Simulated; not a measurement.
**Field gradients at the nuclei in Mo3S4**

The cell is a COD entry, taken as it stands.

```cif
data_Mo3S4
_symmetry_space_group_name_H-M 'R-3:H'
_symmetry_Int_Tables_number 148
_cell_length_a 9.2000
_cell_length_b 9.2000
_cell_length_c 10.8800
_cell_angle_alpha 90.000
_cell_angle_beta 90.000
_cell_angle_gamma 120.000
loop_
_atom_site_label
_atom_site_type_symbol
_atom_site_symmetry_multiplicity
_atom_site_Wyckoff_symbol
_atom_site_fract_x
_atom_site_fract_y
_atom_site_fract_z
Mo Mo 18 f 0.8233 0.8392 0.3896
S7 S 6 c 0.0000 0.0000 0.2171
S9 S 18 f 0.9684 0.6817 0.4185
```

One atom of each set is listed; the run and its k-mesh use a cell of 14 atoms with edges of 6.43, 6.43, 6.43 Å.

Level of theory: DFT, PBE, plane waves and PAW (field gradients read without the response of the frozen cores, which leaves them typically 4 to 6 % off), scalar-relativistic, 420 eV cutoff, Γ-centred 5×5×5 k-points, Fermi–Dirac smearing 0.05 eV.

Conventions: |V_zz| ≥ |V_yy| ≥ |V_xx|, η = (V_xx − V_yy)/V_zz, C_Q = eQV_zz/h.

⁹⁵Mo: I = 5/2, Q = -22.00 mb; ³³S: I = 3/2, Q = -69.40 mb. Q values from Pyykkö, Mol. Phys. 116, 1328 (2018).

(1) Which values are expected at the nuclei?

## Answers

(1) 

| site | atoms | first shell | V_zz (10²¹ V/m²) | η | C_Q (MHz) |
| --- | --- | --- | --- | --- | --- |
| Mo | 6 | 5 S at 2.42–2.46 Å; also 2 Mo at 2.70 Å | 2.14 | 0.65 | -1.14 |
| S7 | 2 | 3 Mo at 2.44 Å | -0.97 | 0.00 | 1.63 |
| S9 | 6 | 4 Mo at 2.42–2.46 Å | -4.19 | 0.84 | 7.03 |

An axis of threefold or higher order runs through S7, so V_zz lies along it and η is zero.

The largest force is 0.3 eV/Å, so the atoms aren't at the calculated equilibrium and relaxing them would move these values. The run finds no gap above 0.1 eV (a metal, or nearly one), so the gradients can move by 10 % or more with the k-mesh. Without spin–orbit coupling (the program notes it for Mo) the gradients can shift by some per cent, and by up to a factor of two, as the program warns.

Timing: the run behind this (14 atoms in its input) took 19 s (wall time) on one thread of Intel Xeon 6975P-C (Granite Rapids), with a peak memory of 0.72 GiB. The command was `dft run input.yaml --threads 1 --pin off --max-ram 3072MiB --backend cpu --events-out ev --progress --plain --runs-dir out`. The host was shared, and the program was a development build.
